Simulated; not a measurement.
LaOI (started from an entry of an open crystallographic database), relaxed with r2SCAN+rVV10: it is tetragonal, P4/nmm (No. 129); conventional cell a = 4.152 Å, c = 9.128 Å, 26.23 Å³ an atom. La is surrounded by 4 O at 2.39 Å and 4 I at 3.48 Å; I is surrounded by 4 La at 3.48 Å; O is surrounded by 4 La at 2.39 Å. The primitive cell holds 6 atoms in 157.40 Å³. No spin polarisation and no zero-point or thermal motion.

Computed values: PBE gives a gap of 3.23 eV and PBE0 (25 % exact exchange) 5.31 eV; one over PBE's mean ε∞ is 0.205. HSE06 (4×4×2) gives a least gap of 4.59 eV, direct.

Question: What is the density?

Answer: The cell holds 2 La, 2 I, 2 O: M = 2×138.905 + 2×126.904 + 2×15.999 = 563.62 u in V = 157.40 Å³. ρ = 1.66054 × M/V = 1.66054 × 563.62/157.40 = 5.946 g/cm³, for the static r2SCAN+rVV10 lattice.

Question: Taking the gap as linear in the share of unscreened exchange, estimate the gap of the hybrid whose share is 1/ε∞.

Answer: The slope is (5.31 − 3.23)/0.25 = 8.32 eV per unit share, so E_g ≈ 3.23 + 8.32 × 0.205 = 4.94 eV. The run with that share gives 4.95 eV (4×4×2 mesh), +0.01 eV from the straight line.

Question: At what wavelength does absorption set in by HSE06, excitons left aside?

Answer: λ = 1239.84 eV nm/E: 270 nm for the least gap. That lies in the ultraviolet, so by this gap the crystal is transparent to visible light.

No spin-orbit coupling is included; it can move band edges with weight on the heavy atoms by tenths of an eV.

The meshes of the hybrids are coarse, so their gaps aren't converged to the digits shown.

Cost: 8 timed runs behind this (inputs of 6 atoms) needed 8 s to 4.9 min of wall time each (median 98 s), on 2 threads of AMD EPYC 7R13 (Zen 3), plus one NVIDIA H100 GPU for 3 of the runs. Of these: PBE band structure, 13 s on 2 threads; PBE0 single point, 4.9 min on one NVIDIA H100 GPU, with 2 threads. This isn't a like-for-like benchmark. The hosts were shared, so the times are rough. The program was a development build.
